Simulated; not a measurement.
Crystal: As2Ru (Anduoite).

```
CELL_PARAMETERS angstrom
5.42790 0.00000 0.00000
0.00000 6.18340 0.00000
0.00000 0.00000 2.96850
ATOMIC_POSITIONS crystal
Ru 0.50000 0.50000 0.50000
Ru 0.00000 0.00000 0.00000
As 0.33000 0.86660 0.50000
As 0.67000 0.13340 0.50000
As 0.83000 0.63340 0.00000
As 0.17000 0.36660 0.00000
```

```yaml
Program: an electronic-structure code
Task: relaxation of cell and atoms
Functional: LDA
Potentials_or_basis: built-in PAW
Cutoff: "420 eV (not typed: the program's choice for these potentials)"
k_mesh: 5 × 5 × 9
Occupations: fermi-dirac, width 0.05 eV
Spin: no spin polarisation
```

At the start: volume 16.61 Å³/atom.

How do energy, volume and symmetry change on relaxing?

It ends after 6 steps and the volume is 16.24 Å³/atom (-2.2 %); space group Pnnm (No. 58, to 0.05 Å).

The path:
```csv
step,energy change (eV),largest force (eV/Å),volume (Å³)
1,0.0000,0.2072,99.63
2,-0.0239,0.0645,96.28
3,-0.0320,0.0313,97.52
4,-0.0325,0.0048,97.49
5,-0.0326,0.0070,97.47
6,-0.0321,0.0070,97.47
```

Final structure:
```
Ru As
1.0
     5.39232    0.00000    0.00000
     0.00000    6.12719    0.00000
     0.00000    0.00000    2.94999
Ru As
2 4
Cartesian
  2.6962 3.0636 1.4750
  0.0000 0.0000 0.0000
  1.7754 5.3002 1.4750
  3.6169 0.8270 1.4750
  4.4715 3.8906 0.0000
  0.9208 2.2366 0.0000
```

Caveat: the plane-wave basis is chosen anew once the cell has moved, so the energies of steps on either side of that aren't comparable; the PAW data sets come from PBE, with cores solved anew for the run's functional, which leaves a small shift of forces and pressure.

Cost: a run of the LDA cell relaxation behind this (6 atoms in its input) took 43 s of wall time on 2 threads of Intel Xeon Platinum 8259CL (Skylake/Cascade Lake), with a peak memory of 0.56 GiB. Command: `dft run input.yaml --threads 2 --pin off --max-ram 5632MiB --backend cpu --events-out ev --progress --plain --runs-dir out`. The host was shared with other jobs. The program was a development build.
